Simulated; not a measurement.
# How much do the gradients of K2Ag4Se3 depend on the method?

Cell: an entry of the Crystallography Open Database (COD) whose atoms were relaxed with PBE, the cell held.

```cif
data_K2Ag4Se3
_symmetry_space_group_name_H-M 'C2/m'
_symmetry_Int_Tables_number 12
_cell_length_a 17.7700
_cell_length_b 4.4470
_cell_length_c 11.8560
_cell_angle_alpha 90.000
_cell_angle_beta 108.400
_cell_angle_gamma 90.000
loop_
_atom_site_label
_atom_site_type_symbol
_atom_site_symmetry_multiplicity
_atom_site_Wyckoff_symbol
_atom_site_fract_x
_atom_site_fract_y
_atom_site_fract_z
K1 K 4 i 0.1862 0.0000 0.3437
K3 K 4 i 0.3371 0.0000 0.1629
Ag5 Ag 4 i 0.5877 0.0000 0.0816
Ag7 Ag 4 i 0.5905 0.0000 0.5178
Ag9 Ag 4 i 0.0090 0.0000 0.8778
Ag11 Ag 4 i 0.0185 0.0000 0.6298
Se13 Se 4 i 0.1651 0.0000 0.6182
Se15 Se 4 i 0.1486 0.0000 0.0410
Se17 Se 4 i 0.4651 0.0000 0.7229
```

One atom of each set is listed; the run and its k-mesh use a cell of 18 atoms with edges of 9.16, 9.16, 11.86 Å.

First run. Computed with an electronic-structure code: DFT, PBE, plane waves and PAW, scalar-relativistic, 420 eV cutoff, Γ-centred 8×8×3 k-points, Fermi–Dirac smearing 0.05 eV.

| site | V_zz (10²¹ V/m²) | η |
| --- | --- | --- |
| K1 | 0.52 | 0.18 |
| K3 | -0.47 | 0.44 |
| Ag5 | 11.12 | 0.82 |
| Ag7 | 9.91 | 0.51 |
| Ag9 | -5.10 | 0.52 |
| Ag11 | 6.47 | 0.62 |
| Se13 | -16.85 | 0.77 |
| Se15 | -13.32 | 0.81 |
| Se17 | -22.6 | 0.41 |

Second run. The same atoms and settings, except that the functional is r2SCAN and the cutoff is 500 eV.

(1) What does the second run give?

Results:

(1) 

| site | V_zz | η | change of V_zz |
| --- | --- | --- | --- |
| K1 | 0.47 | 0.36 | -0.05 |
| K3 | -0.50 | 0.33 | -0.03 |
| Ag5 | 12.92 | 0.79 | +1.80 |
| Ag7 | 11.57 | 0.46 | +1.66 |
| Ag9 | -6.20 | 0.60 | -1.10 |
| Ag11 | 7.96 | 0.59 | +1.49 |
| Se13 | -15.90 | 0.85 | +0.95 |
| Se15 | -12.58 | 0.86 | +0.74 |
| Se17 | -21.1 | 0.46 | +1.53 |

The largest change of V_zz is on Ag5, from 11.12 to 12.92. In per cent, |V_zz| changes by +16 to +23 on Ag, -7 to -6 on Se (all sites that start above 2). Where |V_zz| stays above 0.1, η moves most on K1, from 0.18 to 0.36. The first run finds no gap above 0.1 eV, the second does.

Without spin–orbit coupling (the program notes it for Ag) the gradients can shift by some per cent, and by up to a factor of two, as the program warns.
For the first run: The run finds no gap above 0.1 eV (a metal, or nearly one), so the gradients can move by 10 % or more with the k-mesh. Semilocal functionals make gaps too small and can close them, so the real compound need not be a metal.
For the second run: With a gap of 0.3 eV under a smearing of 0.05 eV the band edges are partly filled, so small gradients can hang on the smearing and the k-mesh.

Time and hardware: of two timed runs behind this (inputs of 18 atoms), the shorter took 3.8 min of wall time and the longer 5.9 min, on 4 threads of Arm Neoverse V1. Launch command: `dft run input.yaml --threads 4 --pin off --max-ram 8192MiB --backend cpu --events-out ev --progress --plain --runs-dir out`. The hosts were shared, and the program was a development build.
